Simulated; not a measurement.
AlP: from supercell energies to defect levels (Si on the Al site)

All numbers below come from DFT PBE, scalar-relativistic, plane waves, PAW. (420 eV cutoff, 2×2×2 k-mesh, shifted by half a step, Gaussian smearing of 0.01 eV, collinear spin in charge 0 alone)

Host crystal, relaxed:

```yaml
crystal:
  lattice:
    - [0.00000, 2.75367, 2.75367]
    - [2.75367, 0.00000, 2.75367]
    - [2.75367, 2.75367, 0.00000]
  atoms:
    - { symbol: Al, position: [0.00000, 0.00000, 0.00000] }
    - { symbol: P, position: [0.75000, 0.75000, 0.75000] }
```

The Si on the Al site was set at (0.000, 0.000, 0.000) of the host cell, in a supercell of 32 sites (668 Å³), relaxed at fixed cell in each charge q, from a start with the atoms near it displaced at random. The host's Kohn–Sham gap is 1.63 eV and its static dielectric constant 10.4 (mean). For each charge: the supercell's free energy over the neutral one with q electrons exchanged at the valence band top, F(q) − F(0) + qE_v; the image-charge term; and the term that aligns the potential far from the defect with the host's.

```csv
q,F(q) − F(0) + qE_v (eV),image charge (eV),alignment (eV)
+1,-1.919,0.229,-0.013
0,0.000,0.000,0.000
-1,2.007,0.229,-0.133
```

Add the terms and find the levels between neighbouring charges, ε(q/q′) = [A(q′) − A(q)]/(q − q′), with and without the two corrections.

A(q): -1.703 eV for +1, 0.000 eV for 0, 2.103 eV for -1.
```csv
level,corrected (eV over E_v),uncorrected (eV)
(+1/0),1.70,1.92
(0/-1),2.10,2.01
```

As a check, a point charge in a simple cubic cell of this volume has q²αe²/(2εL) = 0.225 q² eV (e² = 14.40 eV Å, α = 2.837, L = 8.74 Å); the shape of the real cell can change it somewhat. The term grows as q², so it pushes donor levels down and acceptor levels up. The program doubts the alignment for q = +1, -1, so levels beside it are uncertain by about that term.

Which of these charges is lowest with the Fermi level at the valence band top, at mid-gap and at the conduction band bottom?

The line A(q) + qE_F that lies lowest gives the charge: +1 at E_F = 0.00 eV, +1 at E_F = 0.82 eV, +1 at E_F = 1.63 eV. (+1/0) and (0/-1) fall outside this Kohn–Sham gap, so the change of charge isn't reached within it; the real gap is usually wider and may hold a localised level, while a level that comes from a carrier in the host's bands only marks the band edge and moves with it. In charge 0 the cell has partly filled levels, from a carrier spread over the host's bands, a defect level that the small cell broadens into a band, or a degenerate defect level, so the levels beside it are doubtful. In charge 0 the extra carrier may sit in the host's bands, sampled away from their edge; a term of -0.07 eV would put the level beside it at that edge (it also undoes corrections that don't apply to a spread carrier) and isn't included above. In charge -1 the extra carrier may sit in the host's bands, sampled away from their edge; a term of -0.45 eV would put the level beside it at that edge (it also undoes corrections that don't apply to a spread carrier) and isn't included above. Charges beyond those computed could lie lower near the band edges.

The neutral defect forms at 1.81 eV with atoms taken from and returned to the elements. What are the formation energies at those three Fermi levels, and what share of sites would hold the defect at 1200 K with E_F at mid-gap, if the host still stood at that temperature?

E_f = E_f(0) + A(q) + qE_F = 0.11, 0.92, 1.74 eV. In the dilute limit the share is exp(−E_f/k_BT) = exp(−0.921/0.1034) = 1.4×10⁻⁴, leaving out degeneracy and vibrational entropy. Both elements stand at their elemental potentials, a limit that the host or competing compounds often put out of reach. The small cell and the narrow Kohn–Sham gap leave errors of tenths of an eV or more, which change the share by orders of magnitude.

Time and hardware: 7 of the runs behind this took 1.4 to 44 s of wall time each (median 5.6 s), on 1 to 4 threads of AMD EPYC 9R45 (Zen 5) or Arm Neoverse V1 (where recorded). Of these: PBE single point, 3.9 s on 4 threads; PBE relaxation (3 runs), 15 to 44 s each on 4 threads. Launch command of the longest: `dft run input.yaml --threads 4 --pin off --max-ram 10240MiB --backend cpu --events-out ev --progress --plain --runs-dir out`. This isn't a like-for-like benchmark. Some machines were shared, so the times are rough. The program was a development build.
